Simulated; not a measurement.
## AlPt3 under strains and displacements

All numbers below come from an electronic-structure code, DFT PBE, scalar-relativistic, plane waves, PAW.

Cutoff 420 eV; k points 12×12×12 on the computed 4-atom cell (Γ-centred); Gaussian smearing, width 0.10 eV; no spin polarisation.

Reference cell:

```
CELL_PARAMETERS angstrom
3.88993 0.00000 0.00000
0.00000 3.88993 0.00000
0.00000 0.00000 3.88993
ATOMIC_POSITIONS crystal
Al 0.00000 0.00000 0.00000
Pt 0.00000 0.50000 0.50000
Pt 0.50000 0.50000 0.00000
Pt 0.50000 0.00000 0.50000
```

Each variant moves atoms of this cell by the vectors given, if any (Å), and then applies a symmetric strain (tensor components, Cartesian axes). The reference cell isn't relaxed at this level. Energies are per atom at zero smearing, counted from the lowest variant. Pressure is positive in compression.

1. strain (xx yy zz yz xz xy, %) 1.29 1.29 1.29 0.00 0.00 0.00
2. strain (xx yy zz yz xz xy, %) -1.97 -1.97 -1.97 0.00 0.00 0.00
3. strain (xx yy zz yz xz xy, %) 3.85 3.85 3.85 0.00 0.00 0.00
4. strain (xx yy zz yz xz xy, %) 1.42 1.42 1.42 0.00 0.00 0.00

| result | ΔE (meV/atom) | P (GPa) |
| --- | --- | --- |
| A | 0.0 | -3.45 |
| B | 74.8 | 22.78 |
| C | 1.3 | -4.19 |
| D | 76.4 | -16.07 |

Question: Which variant gave which result?

Answer: A is 1, B is 2, C is 4, D is 3. The pressure falls as the cell grows: from the smallest volume to the largest the variants are 2, 1, 4, 3.

Spin–orbit coupling is left out, which can shift energies with elements as heavy as these.

Run times: 4 timed runs behind this (PBE single point; inputs of 4 atoms) needed 12 to 17 s of wall time each, on one thread (processor not recorded). Launch command: `dft run input.yaml --threads 1 --pin off --max-ram 1331MiB --backend cpu --events-out ev --progress --plain --runs-dir out`. The program was a development build.
